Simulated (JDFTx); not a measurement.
# ZrS3 (P2_1/m) in JDFTx: reference runs

Aim: a first look at ZrS3 with PBEsol, on the cell as given.

Everything below comes from runs of JDFTx 1.7.0 (patched build). Logs are shortened: lines on timing, memory, paths and dates and some standing lists are left out, and cuts for length are marked. The log counts tension as positive stress, the text compression.

### Step 1. The crystal as given

It takes space group P2_1/m (No. 11, monoclinic). The conventional cell has a = 5.178 Å, b = 3.652 Å, c = 9.198 Å, α = 90.00°, β = 97.42°, γ = 90.00°. Around Zr (site symmetry m) lie 8 S at 2.61 to 2.74 Å. S (site symmetry m) has 1 S at 2.06 Å as nearest neighbours. S (site symmetry m) has 4 Zr at 2.61 to 2.74 Å as nearest neighbours. Around S (site symmetry m) lie 1 S at 2.06 Å.

The cell comes from a database or a generator and needn't be the stable form of this composition.

### Step 2. Single point, PBEsol

Contents of ZrS3.in:

```
lattice \
    9.7859170174     0.0000000000    -2.2454059516 \
    0.0000000000     6.9005705173     0.0000000000 \
    0.0000000000     0.0000000000    17.2358446454
coords-type Lattice
ion Zr     0.7152415500     0.2500000000     0.3482132700 1
ion Zr     0.2847584500     0.7500000000     0.6517867300 1
ion S      0.4766156600     0.7500000000     0.1761873800 1
ion S      0.5233843400     0.2500000000     0.8238126200 1
ion S      0.7621364200     0.7500000000     0.5527937500 1
ion S      0.2378635800     0.2500000000     0.4472062500 1
ion S      0.1257356200     0.2500000000     0.8240944100 1
ion S      0.8742643800     0.7500000000     0.1759055900 1

ion-species pseudo/Zr.upf
ion-species pseudo/S.upf
elec-cutoff 33 264
elec-ex-corr gga-PBEsol
kpoint-folding 5 7 3
elec-smearing Fermi 0.0018374661
elec-n-bands 39
electronic-SCF nIterations 100 energyDiffThreshold 1e-09
electronic-minimize nIterations 30 energyDiffThreshold 1e-7
converge-empty-states yes
forces-output-coords Cartesian

dump-name run.$VAR
dump End Ecomponents EigStats BandEigs Kpoints Forces Stress
```

Potentials or basis: PseudoDojo-SR-PBEsol-0.4.1-standard with smoothed tails.

On the command line:

```sh
jdftx -c 1 -i ZrS3.in -o ZrS3.out
```

What it wrote:

```text
*************** JDFTx 1.7.0 (patched build) ***************

Input parsed successfully to the following command list (including defaults):
[... the input with its defaults ...]

---------- Setting up symmetries ----------

Found 4 point-group symmetries of the bravais lattice
Found 4 space-group symmetries with basis
Applied RMS atom displacement 0 bohrs to make symmetries exact.

---------- Initializing the Grid ----------
R =
[      9.78592            0     -2.24541  ]
[            0      6.90057            0  ]
[            0            0      17.2358  ]
unit cell volume = 1163.91
G =
[   0.642064         -0  0.0836451  ]
[          0   0.910531         -0  ]
[          0          0   0.364542  ]
Minimum fftbox size, Smin = [  72  52  128  ]
Chosen fftbox size, S = [  72  54  128  ]

---------- Initializing tighter grid for wavefunction operations ----------
R =
[      9.78592            0     -2.24541  ]
[            0      6.90057            0  ]
[            0            0      17.2358  ]
unit cell volume = 1163.91
G =
[   0.642064         -0  0.0836451  ]
[          0   0.910531         -0  ]
[          0          0   0.364542  ]
Minimum fftbox size, Smin = [  52  36  92  ]
Chosen fftbox size, S = [  54  36  96  ]

---------- Exchange Correlation functional ----------
Initalized PBEsol GGA exchange.
Initalized PBEsol GGA correlation.

---------- Setting up pseudopotentials ----------
Width of ionic core gaussian charges (only for fluid interactions / plotting) set to 0

Reading pseudopotential file 'pseudo/Zr.upf':
  'Zr' pseudopotential, 'PBESOL' functional
  Generated using ONCVPSP code by D. R. Hamann
  12 valence electrons, 4 orbitals, 6 projectors, 1001 radial grid points, with lMax = 2
    4S    l: 0   occupation:  2.0   eigenvalue: -2.001217
    4P    l: 1   occupation:  6.0   eigenvalue: -1.191752
    4D    l: 2   occupation:  2.0   eigenvalue: -0.132729
    5S    l: 0   occupation:  2.0   eigenvalue: -0.164081
  Core radius for overlap checks: 1.48 bohrs.

Reading pseudopotential file 'pseudo/S.upf':
  'S' pseudopotential, 'PBESOL' functional
  Generated using ONCVPSP code by D. R. Hamann
  6 valence electrons, 2 orbitals, 6 projectors, 1001 radial grid points, with lMax = 2
    3S    l: 0   occupation:  2.0   eigenvalue: -0.631879
    3P    l: 1   occupation:  4.0   eigenvalue: -0.256451
  Core radius for overlap checks: 1.58 bohrs.

Initialized 2 species with 8 total atoms.

Folded 1 k-points by 5x7x3 to 105 k-points.

[... 27 lines left out ...]
LCAOMinimize: Converged (|Delta F|<1.000000e-06 for 2 iters).

-------- Electronic minimization -----------
Will mix electronic density at each iteration.
	FillingsUpdate:  mu: +0.283106200  nElectrons: 60.000000
	FillingsUpdate:  mu: +0.269285012  nElectrons: 60.000000
SCF: Cycle:  0   F: -156.507894627144424   dF: -1.701e-01   |Residual|: 2.454e-01   |deigs|: 1.284e-02
	FillingsUpdate:  mu: +0.272251562  nElectrons: 60.000000
SCF: Cycle:  1   F: -156.660390929101510   dF: -1.525e-01   |Residual|: 1.089e-01   |deigs|: 1.113e-02
	FillingsUpdate:  mu: +0.273902652  nElectrons: 60.000000
SCF: Cycle:  2   F: -156.696317979706521   dF: -3.593e-02   |Residual|: 3.042e-02   |deigs|: 6.365e-03
	FillingsUpdate:  mu: +0.274373214  nElectrons: 60.000000
SCF: Cycle:  3   F: -156.698633385877372   dF: -2.315e-03   |Residual|: 1.848e-02   |deigs|: 1.001e-03
	FillingsUpdate:  mu: +0.275401377  nElectrons: 60.000000
SCF: Cycle:  4   F: -156.699544974443739   dF: -9.116e-04   |Residual|: 6.852e-03   |deigs|: 1.272e-03
	FillingsUpdate:  mu: +0.275803993  nElectrons: 60.000000
SCF: Cycle:  5   F: -156.699741110167224   dF: -1.961e-04   |Residual|: 3.580e-03   |deigs|: 5.273e-04
	FillingsUpdate:  mu: +0.276114631  nElectrons: 60.000000
SCF: Cycle:  6   F: -156.699764360786190   dF: -2.325e-05   |Residual|: 8.087e-04   |deigs|: 3.217e-04
	FillingsUpdate:  mu: +0.276177505  nElectrons: 60.000000
SCF: Cycle:  7   F: -156.699769429326864   dF: -5.069e-06   |Residual|: 7.893e-04   |deigs|: 8.237e-05
[... 15 lines left out ...]
SCF: Cycle: 15   F: -156.699772369164322   dF: -9.972e-09   |Residual|: 7.658e-06   |deigs|: 3.820e-06
	FillingsUpdate:  mu: +0.276176202  nElectrons: 60.000000
SCF: Cycle: 16   F: -156.699772374318655   dF: -5.154e-09   |Residual|: 1.039e-05   |deigs|: 3.273e-06
	FillingsUpdate:  mu: +0.276176377  nElectrons: 60.000000
SCF: Cycle: 17   F: -156.699772377122571   dF: -2.804e-09   |Residual|: 1.158e-05   |deigs|: 4.393e-06
	FillingsUpdate:  mu: +0.276176549  nElectrons: 60.000000
SCF: Cycle: 18   F: -156.699772378180057   dF: -1.057e-09   |Residual|: 1.308e-05   |deigs|: 3.177e-06
	FillingsUpdate:  mu: +0.276176445  nElectrons: 60.000000
SCF: Cycle: 19   F: -156.699772378796609   dF: -6.166e-10   |Residual|: 1.499e-05   |deigs|: 4.843e-06
	FillingsUpdate:  mu: +0.276176703  nElectrons: 60.000000
SCF: Cycle: 20   F: -156.699772378255801   dF: +5.408e-10   |Residual|: 1.837e-05   |deigs|: 4.454e-06
	FillingsUpdate:  mu: +0.276176560  nElectrons: 60.000000
SCF: Cycle: 21   F: -156.699772378499574   dF: -2.438e-10   |Residual|: 1.795e-05   |deigs|: 2.581e-06
	FillingsUpdate:  mu: +0.276176199  nElectrons: 60.000000
SCF: Cycle: 22   F: -156.699772379171293   dF: -6.717e-10   |Residual|: 1.556e-05   |deigs|: 4.228e-06
SCF: Converged (|Delta E|<1.000000e-09 for 2 iters).

Setting wave functions to eigenvectors of Hamiltonian
Converging empty states (this may take a while):
EmptyStates: None of the convergence criteria satisfied.
|deigs|: 6.212e-04

# Stress tensor in Cartesian coordinates [Eh/a0^3]:
[  6.31275e-05            0 -8.64646e-07  ]
[            0   0.00010246            0  ]
[ -8.64646e-07            0  7.56229e-05  ]

# Ionic positions in lattice coordinates:
ion Zr   0.715241550000000   0.250000000000000   0.348213270000000 1
ion Zr   0.284758450000000   0.750000000000000   0.651786730000000 1
ion S   0.476615660000000   0.750000000000000   0.176187380000000 1
ion S   0.523384340000000   0.250000000000000   0.823812620000000 1
ion S   0.762136420000000   0.750000000000000   0.552793750000000 1
ion S   0.237863580000000   0.250000000000000   0.447206250000000 1
ion S   0.125735620000000   0.250000000000000   0.824094410000000 1
ion S   0.874264380000000   0.750000000000000   0.175905590000000 1

# Forces in Cartesian coordinates:
force Zr   0.000056630656912  -0.000000000000000   0.000895792324699 1
force Zr  -0.000056630656912  -0.000000000000000  -0.000895792324699 1
force S  -0.004381413553471  -0.000000000000000   0.003213358632618 1
force S   0.004381413553471   0.000000000000000  -0.003213358632618 1
force S  -0.000005322634387   0.000000000000000   0.000091009255632 1
force S   0.000005322634387   0.000000000000000  -0.000091009255632 1
force S  -0.004363543067142   0.000000000000000  -0.003461735011329 1
force S   0.004363543067142   0.000000000000000   0.003461735011329 1

# Energy components:
   Eewald =     -110.1568657181639850
       EH =       41.5046413295761099
     Eloc =     -131.6712822561913185
      Enl =       19.7131517820483388
      Exc =      -38.8210179043513932
 Exc_core =       10.9719266455494964
       KE =       51.7596738277560036
-------------------------------------
     Etot =     -156.6997722937767890
       TS =        0.0000000853945059
-------------------------------------
        F =     -156.6997723791712929

IonicMinimize: Iter:   0  F: -156.699772379171293  |grad|_K:  2.261e-03
IonicMinimize: None of the convergence criteria satisfied after 0 iterations.

#--- Lowdin population analysis ---
# oxidation-state Zr +0.680 +0.680
# oxidation-state S -0.063 -0.063 -0.345 -0.345 -0.057 -0.057

Dumping 'run.eigStats' ...
	eMin: -1.527607 at state 0 ( [ +0.000000 +0.000000 +0.000000 ] spin 0 )
	HOMO: +0.255880 at state 8 ( [ +0.200000 +0.000000 +0.000000 ] spin 0 )
	mu  : +0.276167
	LUMO: +0.294722 at state 1 ( [ +0.000000 +0.000000 +0.333333 ] spin 0 )
	eMax: +0.438032 at state 7 ( [ +0.000000 +0.428571 +0.333333 ] spin 0 )
	HOMO-LUMO gap: +0.038841
	Optical gap  : +0.040585 at state 1 ( [ +0.000000 +0.000000 +0.333333 ] spin 0 )
WARNING: the last solve of the electrons (or of bands or displaced states from it) ended unconverged.
Done!
[note: mu as printed may lie anywhere between the filled and the empty levels]
```

Run time: 16 min. Hardware: 1 thread of AMD EPYC 7R43 (Zen 3), shared host; peak memory 1 GiB.

Results:

```
Free energy            : -4264.0180 eV
Pressure               : -2.4 GPa
Largest force          : 0.286 eV/Å
Band gap on the k mesh : 1.06 eV, indirect (least direct gap 1.10 eV)
Loewdin charges        : Zr +0.68; S -0.06, -0.34 e
```

Forces in eV/Å, atoms in the order of the input:
```
Zr   0.003  0.000  0.046
Zr  -0.003  0.000 -0.046
S   -0.225  0.000  0.165
S    0.225  0.000 -0.165
S    0.000  0.000  0.005
S    0.000  0.000 -0.005
S   -0.224  0.000 -0.178
S    0.224  0.000  0.178
```

Stress tensor (GPa, compression positive):
```
-1.86  0.00  0.03
 0.00 -3.01  0.00
 0.03  0.00 -2.22
```

Caveat: the atomic charges don't sum to the cell's charge; the empty levels aren't tightly converged; an odd mesh through Γ misses points on the zone boundary, where band edges often lie; this functional lacks dispersion, which binds the layers, so the pressure and a relaxed spacing across them are unreliable.
